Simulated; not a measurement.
## NbRu3 under changes of volume

One of the cells (15.028 Å³/atom); the others are scaled copies at fixed shape and fractional positions:

```xyz
4
Lattice="2.7751 0.0000 0.0000 -1.3875 2.4033 0.0000 0.0000 0.0000 9.0133" Properties=species:S:1:pos:R:3 pbc="T T T"
Ru    0.0000    1.6022    2.1190
Ru    0.0000    1.6022    6.8943
Ru    0.0000    0.0000    0.0000
Nb    0.0000    0.0000    4.5066
```

The cell comes from a database or a generator and needn't be the stable form of this composition.

- Program: an electronic-structure code
- Functional: PBEsol
- Potentials or basis: built-in PAW
- Cutoff: 420 eV (not typed: the program's choice for these potentials)
- k mesh: 11 × 11 × 3
- Occupations: fermi-dirac, width 0.05 eV
- Spin: no spin polarisation

```tsv
volume (Å³/atom)	energy over the lowest point (meV/atom)	pressure (GPa)	largest force (eV/Å)
14.126	?	?	?
14.427	0.00	-1.8	0.130
14.727	8.84	-7.4	0.209
15.028	27.50	-12.3	0.279
15.328	54.88	-16.7	0.340
15.629	90.00	-20.5	0.395
15.930	131.98	-24.0	0.443
```

Problem. What does the run at 14.126 Å³/atom give?

Solution. Energy over the lowest point 2.22 meV/atom; pressure 4.4 GPa; largest force 0.042 eV/Å.

Worked out: A Birch-Murnaghan fit of order 3 (a polynomial in V^(-2/3)) to the other rows has its minimum at 14.33 Å³/atom, just outside them, with B0 = V·E''(V) = 293 GPa and B' = 4.8 at fixed shape and positions, which overstates the stiffness. It gives 2.29 meV/atom at 14.126 Å³/atom, against the run's 2.22, and -dE/dV = 4.4 GPa, against 4.4.

Energies are extrapolated to zero smearing.

Caveats: the PAW data sets come from PBE, with cores solved anew for the run's functional, which leaves a small shift of forces and pressure.

Cost: 7 timed runs behind this (PBEsol single point; inputs of 4 atoms) took 3.5 to 6.2 s of wall time each (median 4.6 s), on one thread of Intel Xeon at 2.3 GHz. Launch command: `dft run input.yaml --threads 1 --pin off --max-ram 3584MiB --backend cpu --events-out ev --progress --plain --runs-dir out`. The hosts were shared, and the program was a development build.
